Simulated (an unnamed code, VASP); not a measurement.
Given: the input of a run of the unnamed code on Cu.

The input input.yaml:

```yaml
crystal:
  lattice:
    - [2.4823658959, 0.0, 0.0]
    - [-1.2411829479, 2.1497919273, 0.0]
    - [0.0, 0.0, 4.0286174227]
  atoms:
    - { symbol: Cu, position: [0.6666666667, 0.3333333333, 0.75] }
    - { symbol: Cu, position: [0.3333333333, 0.6666666667, 0.25] }
hamiltonian:
  xc: pbesol
  pseudopotentials: { kind: paw }
kpoints:
  mp_grid: { grid: [12, 12, 7] }
scf:
  occupations: { method: fermi_dirac, width: 0.05 }
output:
  forces: true
  stress: true
  eigenvalues: true
```

Potentials or basis: unnamed-code PAW.

Run with:

```console
$ dft run input.yaml --threads 1 --pin off --max-ram 3584MiB --backend cpu --events-out ev --progress --plain --runs-dir out
```

Q: Set up the same calculation for VASP 6.6.1. Potentials there: VASP PAW PBE potentials, release 64 (Cu).

A: As run (the cutoff follows the program's own potentials):

Contents of INCAR:

```
SYSTEM = Cu
PREC = Accurate ; ENCUT = 520
EDIFF = 1E-7 ; ISMEAR = -1
SIGMA = 0.05 ; LREAL = .FALSE.
LASPH = .TRUE. ; NELM = 100
ALGO = Normal ; ISIF = 2
LWAVE = .FALSE. ; LCHARG = .FALSE.
GGA = PS ; NBANDS = 18
```

The input KPOINTS:

```
regular mesh
0
G
  12 12 7
  0 0 0
```

The input POSCAR:

```
Cu
1.0
    2.4823658959      0.0000000000      0.0000000000
   -1.2411829479      2.1497919273      0.0000000000
    0.0000000000      0.0000000000      4.0286174227
Cu
2
Direct
    0.6666666667      0.3333333333      0.7500000000
    0.3333333333      0.6666666667      0.2500000000
```

Potentials or basis: VASP PAW PBE potentials, release 64 (Cu).

Launch:

```bash
$ cat potpaw_PBE.64/Cu/POTCAR > POTCAR
$ mpirun -np 1 vasp_std > vasp.out
```

Both were run:

|  | VASP | unnamed code | unnamed code less VASP |
| --- | --- | --- | --- |
| gap on the k mesh at the Fermi level (eV) | none | none | - |
| pressure (GPa) | 10.8 | 10.1 | -0.75 |
| largest component of the traceless stress (GPa) | 0.48 | 0.54 | +0.062 |

A gap of «none» marks a metal or a gap that the smearing closes. With one functional, cell and mesh, what is left measures potentials, basis and numerics. The two sets of potentials don't hold the same shells in valence.

Caveats: the PAW data sets were made with another functional, which shifts forces and pressure a little (VASP); the PAW data sets come from PBE, with cores solved anew for the run's functional, which leaves a small shift of forces and pressure (unnamed code).

Time and hardware:

|  | unnamed code | VASP |
| --- | --- | --- |
| wall time | 1.9 s | not given |
| run on | 1 thread | 1 core |
| processor | Intel Xeon at 2.3 GHz | Intel Xeon Platinum 8375C (Ice Lake) |
| launch command | `dft run input.yaml --threads 1 --pin off --max-ram 3584MiB --backend cpu --events-out ev --progress --plain --runs-dir out` | `mpirun -np 1 vasp_std > vasp.out` |

Each run was timed once on a host shared with other jobs, which can slow it. A time includes anything else that the run computed. The unnamed code was a development build. These times show the scale of the cost.
